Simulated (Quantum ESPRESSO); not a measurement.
# CuCl2 (I4/mmm) in Quantum ESPRESSO: relaxation of cell and atoms with PBEsol

Aim: the relaxation of cell and atoms of CuCl2 with PBEsol.

Program: Quantum ESPRESSO 7.5. These are calculated values, not measurements. Logs are shortened: lines on timing, memory, paths and dates and some standing lists are left out, and cuts for length are marked.

## 1. Starting point

Symmetry: I4/mmm, No. 139, tetragonal system. Conventional cell: a = 4.510 Å, b = 4.510 Å, c = 13.720 Å, α = 90.00°, β = 90.00°, γ = 90.00°. Cu (site symmetry 4/mmm) is surrounded by 4 Cl at 2.25 Å. Cl (site symmetry mmm) is surrounded by 2 Cu at 2.25 Å.

Measurements of this composition are mostly on another form, of space group No. 12.

## 2. Relaxation of cell and atoms, PBEsol

File run.py:

```python
import numpy as np
from ase.calculators.espresso import Espresso, EspressoProfile
from ase.io import read

atoms = read('CuCl2.cif')

input_data = {
    'control': {'calculation': 'scf', 'prefix': 'pwscf', 'outdir': './tmp', 'tprnfor': True, 'tstress': True, 'disk_io': 'low'},
    'system': {'ecutwfc': 56.0, 'ecutrho': 448.0, 'nbnd': 24, 'occupations': 'smearing', 'smearing': 'fd', 'degauss': 0.00367493},
    'electrons': {'conv_thr': 6e-10, 'electron_maxstep': 120, 'mixing_beta': 0.5},
}
pseudopotentials = {'Cl': 'cl_pbesol_v1.4.uspp.F.UPF', 'Cu': 'cu_pbesol_v1.2.uspp.F.UPF'}
profile = EspressoProfile(command='mpirun -n 2 pw.x -nk 2', pseudo_dir='pseudo')
dft = Espresso(profile=profile, input_data=input_data, pseudopotentials=pseudopotentials, kpts=(4, 4, 4), koffset=(0, 0, 0))
atoms.calc = dft

from ase.optimize import FIRE
from ase.filters import FrechetCellFilter
done = FIRE(FrechetCellFilter(atoms), trajectory='opt.traj').run(fmax=0.02, steps=30)
print('converged', done)
print('cell (A)', np.round(atoms.cell.cellpar(), 5))
print(f'energy {atoms.get_potential_energy():.8f} eV')
print('forces (eV/A)')
print(np.round(atoms.get_forces(), 6))
print('stress (eV/A^3, Voigt)')
print(np.round(atoms.get_stress(), 8))
print(f'Fermi level {dft.get_fermi_level():.4f} eV')
```

File CuCl2.cif:

```cif
data_CuCl2
_cell_length_a 7.56485607
_cell_length_b 7.56485607
_cell_length_c 7.56485607
_cell_angle_alpha 145.31652336
_cell_angle_beta 145.31652336
_cell_angle_gamma 49.86308249
_space_group_name_H-M_alt 'P1'
_space_group_name_Hall 'P 1'
_space_group_IT_number 1
loop_
_space_group_symop_operation_xyz
'x,y,z'
loop_
_atom_site_label
_atom_site_type_symbol
_atom_site_symmetry_multiplicity
_atom_site_Wyckoff_symbol
_atom_site_fract_x
_atom_site_fract_y
_atom_site_fract_z
_atom_site_occupancy
Cu1 Cu 1 a 0.0000000000 0.0000000000 0.0000000000 1
Cl1 Cl 1 a 0.0000000000 0.5000000000 0.5000000000 1
Cl2 Cl 1 a 0.5000000000 0.0000000000 0.5000000000 1
```

Potentials or basis: GBRV 1.5 PBEsol.

Run with:

```console
$ OMP_NUM_THREADS=1 python run.py
```

The log of the run:

```text
Step          Energy          fmax
FIRE:    0    -6394.406534        0.422160
FIRE:    1    -6394.409798        0.386760
FIRE:    2    -6394.415072        0.300750
FIRE:    3    -6394.420235        0.194350
FIRE:    4    -6394.423179        0.058556
FIRE:    5    -6394.422384        0.086511
FIRE:    6    -6394.422426        0.086605
FIRE:    7    -6394.422519        0.080891
FIRE:    8    -6394.422647        0.072335
FIRE:    9    -6394.422775        0.062374
FIRE:   10    -6394.422922        0.051581
FIRE:   11    -6394.423065        0.041937
FIRE:   12    -6394.423152        0.028226
FIRE:   13    -6394.423247        0.016865
converged True
cell (A) [  7.53601   7.53601   7.53601 145.69383 145.69383  49.30176]
energy -6394.42324678 eV
forces (eV/A)
[[ 0.  0. -0.]
 [ 0.  0.  0.]
 [ 0.  0. -0.]]
stress (eV/A^3, Voigt)
[ 0.0002782  -0.00014323 -0.00025892 -0.         -0.          0.00024974]
Fermi level -1.3429 eV
```

espresso.pwi:

```text
&CONTROL
   calculation      = 'scf'
   tstress          = .true.
   tprnfor          = .true.
   outdir           = './tmp'
   prefix           = 'pwscf'
   disk_io          = 'low'
   pseudo_dir       = 'pseudo'
/
&SYSTEM
   nbnd             = 24
   ecutwfc          = 56.0
   ecutrho          = 448.0
   occupations      = 'smearing'
   degauss          = 0.00367493
   smearing         = 'fd'
   ntyp             = 2
   nat              = 3
   ibrav            = 0
/
&ELECTRONS
   electron_maxstep = 120
   conv_thr         = 6e-10
   mixing_beta      = 0.5
/
&IONS
/
&CELL
/
&FCP
/
&RISM
/
ATOMIC_SPECIES
Cu 63.546 cu_pbesol_v1.2.uspp.F.UPF
Cl 35.45 cl_pbesol_v1.4.uspp.F.UPF

K_POINTS automatic
4 4 4  0 0 0

CELL_PARAMETERS angstrom
7.53592053833973 0.03691491320533 -0.00000000000000
4.88599934084267 5.73746367890382 -0.00000000000000
-6.21095993927977 -2.88718929590981 3.14317863243354

ATOMIC_POSITIONS angstrom
Cu 0.0000000000 0.0000000000 0.0000000000  
Cl -0.6624802992 1.4251371915 1.5715893162  
Cl 0.6624802995 -1.4251371914 1.5715893162
```

espresso.pwo:

```text
This program is part of the open-source Quantum ESPRESSO suite
     for quantum simulation of materials; please cite
         "P. Giannozzi et al., J. Phys.:Condens. Matter 21 395502 (2009);
         "P. Giannozzi et al., J. Phys.:Condens. Matter 29 465901 (2017);
         "P. Giannozzi et al., J. Chem. Phys. 152 154105 (2020);
     in publications or presentations arising from this work. More details at

Warning: card &CELL ignored
Warning: card &FCP ignored
Warning: card &RISM ignored

     Message from routine setup:
     using ibrav=0 with symmetry is DISCOURAGED, use correct ibrav instead

     K-points division:     npool     =       2
     Subspace diagonalization in iterative solution of the eigenvalue problem:
     a serial algorithm will be used

     G-vector sticks info
     --------------------
     sticks:   dense  smooth     PW     G-vecs:    dense   smooth      PW
     Sum        5471    2737    899               146127    51565    9735

     Using Slab Decomposition

     bravais-lattice index     =            0
     lattice parameter (alat)  =      14.2410  a.u.
     unit-cell volume          =     913.2853 (a.u.)^3
     number of atoms/cell      =            3
     number of atomic types    =            2
     number of electrons       =        33.00
     number of Kohn-Sham states=           24
     kinetic-energy cutoff     =      56.0000  Ry
     charge density cutoff     =     448.0000  Ry
     scf convergence threshold =      6.0E-10
     mixing beta               =       0.5000
     number of iterations used =            8  plain     mixing
     Exchange-correlation= SLA  PW   PSX  PSC
                           (   1   4  10   8   0   0   0)

     celldm(1)=  14.240997  celldm(2)=   0.000000  celldm(3)=   0.000000
     celldm(4)=   0.000000  celldm(5)=   0.000000  celldm(6)=   0.000000

     crystal axes: (cart. coord. in units of alat)
               a(1) = (   0.999988   0.004898  -0.000000 )
               a(2) = (   0.648354   0.761340  -0.000000 )
               a(3) = (  -0.824171  -0.383119   0.417088 )

[... 89 lines left out ...]

     negative rho (up, down):  3.065E-02 0.000E+00
[... 103 lines left out ...]
     iteration # 13     ecut=    56.00 Ry     beta= 0.50
     Davidson diagonalization with overlap
     ethr =  4.07E-12,  avg # of iterations =  4.4

     negative rho (up, down):  2.955E-02 0.000E+00

     End of self-consistent calculation

          k = 0.0000 0.0000 0.0000 (  6375 PWs)   bands (ev):

  -113.2507 -70.9881 -70.9881 -70.4420 -16.5252 -15.2542  -5.7747  -5.7747
    -4.2282  -4.0437  -3.6139  -3.5828  -3.5828  -3.3395  -2.7417  -2.3762
    -2.3762   1.4171   4.0167   6.2549   7.1866   8.4138   8.4138   8.5900

          k = 0.0000 0.0000 0.5994 (  6484 PWs)   bands (ev):

  -113.2507 -70.9881 -70.9881 -70.4420 -16.1484 -15.4854  -6.9539  -6.0817
    -5.0229  -4.4094  -4.1256  -3.1799  -2.8892  -2.7844  -2.5611  -2.3604
    -1.3040   3.5371   4.7365   5.1317   7.3615   8.2813   8.6563   9.3228

          k = 0.0000 0.0000-1.1988 (  6462 PWs)   bands (ev):

  -113.2507 -70.9882 -70.9882 -70.4420 -15.6969 -15.6968  -8.0900  -6.3436
    -5.8663  -4.4824  -4.4798  -3.1069  -2.7268  -2.1563  -2.1526  -1.3956
     0.3158   3.3990   6.5420   6.5964   6.8008   6.8932   7.6350   8.2388

          k =-0.0016 0.3297 0.2997 (  6442 PWs)   bands (ev):
[... 43 lines left out ...]
  -113.2507 -70.9882 -70.9881 -70.4420 -15.6969 -15.6969  -8.0900  -6.3436
    -5.8663  -4.4811  -4.4811  -3.1069  -2.7268  -2.1544  -2.1544  -1.3956
     0.3158   3.3999   6.4397   6.6737   6.6737   7.1788   7.7926   7.7929

          k = 0.2494 0.1160-0.0000 (  6427 PWs)   bands (ev):

  -113.2507 -70.9881 -70.9881 -70.4420 -16.5252 -15.2542  -5.7749  -5.7749
    -4.2373  -4.0437  -3.6139  -3.5828  -3.5828  -3.3382  -2.7404  -2.3762
    -2.3762   1.4508   4.1701   5.9266   7.4294   8.5201   8.5201   8.5916

          k = 0.2543-0.8733-0.2997 (  6471 PWs)   bands (ev):
[... 67 lines left out ...]
  -113.2507 -70.9881 -70.9881 -70.4420 -16.5251 -15.2542  -5.7750  -5.7750
    -4.2462  -4.0437  -3.6139  -3.5828  -3.5828  -3.3368  -2.7391  -2.3762
    -2.3762   1.4838   4.4012   5.5401   7.8954   8.1814   8.5932   8.6469

     the Fermi energy is    -1.3429 ev

!    total energy              =    -469.98148116 Ry
     estimated scf accuracy    <          3.8E-11 Ry
     smearing contrib. (-TS)   =      -0.00141356 Ry
     internal energy E=F+TS    =    -469.98006760 Ry

     The total energy is F=E-TS. E is the sum of the following terms:
     one-electron contribution =    -642.60197080 Ry
     hartree contribution      =     324.78042965 Ry
     xc contribution           =     -57.00564175 Ry
     ewald contribution        =     -95.15288470 Ry

     convergence has been achieved in  13 iterations

     negative rho (up, down):  2.955E-02 0.000E+00

     Forces acting on atoms (cartesian axes, Ry/au):

     atom    1 type  1   force =     0.00000000    0.00000000   -0.00000000
     atom    2 type  2   force =     0.00000000    0.00000000    0.00000000
     atom    3 type  2   force =     0.00000000    0.00000000   -0.00000000

     Total force =     0.000000     Total SCF correction =     0.000000

     Computing stress (Cartesian axis) and pressure

     negative rho (up, down):  2.955E-02 0.000E+00
          total   stress  (Ry/bohr**3)                   (kbar)     P=        0.07
  -0.00000303  -0.00000272   0.00000000           -0.45       -0.40        0.00
  -0.00000272   0.00000156   0.00000000           -0.40        0.23        0.00
   0.00000000   0.00000000   0.00000282            0.00        0.00        0.42

=------------------------------------------------------------------------------=
   JOB DONE.
=------------------------------------------------------------------------------=
```

Wall time 30 min (2 MPI ranks of Arm Neoverse V1, shared host); peak memory 0.82 GiB.

Results:

```yaml
Free_energy: -6394.4238 eV
Relaxed_volume: 45.11 Å³/atom
Relaxed_cell: a = 7.536 Å, b = 7.536 Å, c = 7.536 Å, α = 145.69°, β = 145.69°, γ = 49.30°
Space_group_after_relaxing_to_0.05_Å: I4/mmm (No. 139)
Energy_gained_by_relaxing: 5.6 meV/atom
Ionic_steps: 14
Pressure_after_relaxing: 0.0 GPa
Band_gap_on_the_k_mesh: none (metal or under the smearing width)
```

Stress tensor (GPa, compression positive):
```
-0.04 -0.04  0.00
-0.04  0.02  0.00
 0.00  0.00  0.04
```

The path:
```tsv
step	energy change (eV)	largest force (eV/Å)	pressure (GPa)	volume (Å³)
1	0.0000	0.0000	-0.99	139.51
2	-0.0033	0.0000	-0.92	139.11
3	-0.0085	0.0000	-0.71	138.35
4	-0.0137	0.0000	-0.47	137.30
5	-0.0166	0.0000	-0.16	136.08
6	-0.0159	0.0000	0.19	134.80
7	-0.0159	0.0000	0.19	134.81
8	-0.0160	0.0000	0.18	134.85
9	-0.0161	0.0000	0.15	134.90
10	-0.0162	0.0000	0.13	134.97
11	-0.0164	0.0000	0.10	135.05
12	-0.0165	0.0000	0.08	135.13
13	-0.0166	0.0000	0.05	135.23
14	-0.0167	0.0000	0.01	135.33
```

Final structure:
```
Cu Cl
1.0
     7.53592    0.03691    0.00000
     4.88600    5.73746    0.00000
    -6.21096   -2.88719    3.14318
Cu Cl
1 2
Direct
  0.00000 0.00000 0.00000
  0.00000 0.50000 0.50000
  0.50000 0.00000 0.50000
```

Caveat: the k mesh is coarse (spacing up to 0.49 Å⁻¹), so the values aren't converged; an odd number of electrons without spin polarisation forces a metal; a magnetic or distorted state may lie lower; the run has no spin polarisation; semilocal functionals often make such compounds metallic where correlation or magnetic order opens a gap, which also shifts bond lengths. With open d or f shells a metallic result of PBEsol can be an artefact of self-interaction; +U or a hybrid may open a gap.
